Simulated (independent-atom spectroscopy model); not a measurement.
# BaZrS₃: microprobe k-ratios

Material: BaZrS₃, density 4.263 g/cm³ (from a DFT-relaxed cell). Simulated microprobe data: single-scattering Monte Carlo (8000 tracks, Dirac elastic cross sections, Joy-Luo stopping), k-ratios against notional pure-element standards, absorption on the way out, no fluorescence or Coster-Kronig feeding. H to Be give no line.

Beam 20 keV at normal incidence, take-off angle 40°.

```
 line  mass share (%)  k-ratio  k / mass fraction  escaping fraction  mean depth (nm)
Ba Lα            42.3    0.355               0.84               0.84              590
Zr Lα            28.1    0.227               0.81               0.61              660
 S Kα            29.6    0.210               0.71               0.55              650
```

Run: 1.1 s of CPU time on 1 thread of Intel(R) Xeon(R) Processor @ 2.60GHz (shared host), peak memory 0.87 GiB. The time includes the standards where they had not yet been cached.
